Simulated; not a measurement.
**SiO2: single point with PBE**

SiO2:

```xyz
6
Lattice="-2.4773 2.4773 3.6557 2.4773 -2.4773 3.6557 2.4773 2.4773 -3.6557" Properties=species:S:1:pos:R:3 pbc="T T T"
Si    0.0000    2.4773    1.8278
Si    0.0000    0.0000    0.0000
O    -0.4795    3.7159    0.9139
O    -1.2386    1.9978    2.7418
O     1.2386    2.9568    2.7418
O     0.4795    1.2386    0.9139
```

The cell comes from a database or a generator and needn't be the stable form of this composition.

```yaml
Program: an electronic-structure code
Task: single point
Functional: PBE
Potentials_or_basis: all-electron LAPW, scalar-relativistic
Cutoff: 510 eV (chosen from the basis error)
Basis_error_allowed: 0.002 eV/atom
k_mesh: 5 × 5 × 5
Occupations: fermi-dirac, width 0.03 eV
Spin: no spin polarisation
```

| Property | Result |
| --- | --- |
| Pressure | 4.4 GPa |
| Largest force | 0.271 eV/Å |
| Band gap on the k mesh | 5.93 eV, direct |

Forces in eV/Å, atoms in the order of the input:
```
Si   0.000  0.000  0.000
Si   0.000  0.000  0.000
O   -0.271  0.000  0.000
O    0.000 -0.271  0.000
O    0.000  0.271  0.000
O    0.271  0.000  0.000
```

Stress tensor (GPa, compression positive):
```
4.48 0.00 0.00
0.00 4.48 0.00
0.00 0.00 4.34
```

Levels at points of the mesh, in eV from the valence-band top:
```tsv
k point	band 24	band 25	band 26	band 27	band 28	band 29	band 30	band 31	band 32	band 33
(0.00, 0.00, 0.00)	-1.59	-1.54	-0.70	0.00	0.00	5.93	8.86	10.67	10.67	10.74
```

Wall time 21 s on 4 threads of Arm Neoverse V1 (shared host), peak memory 0.58 GiB.
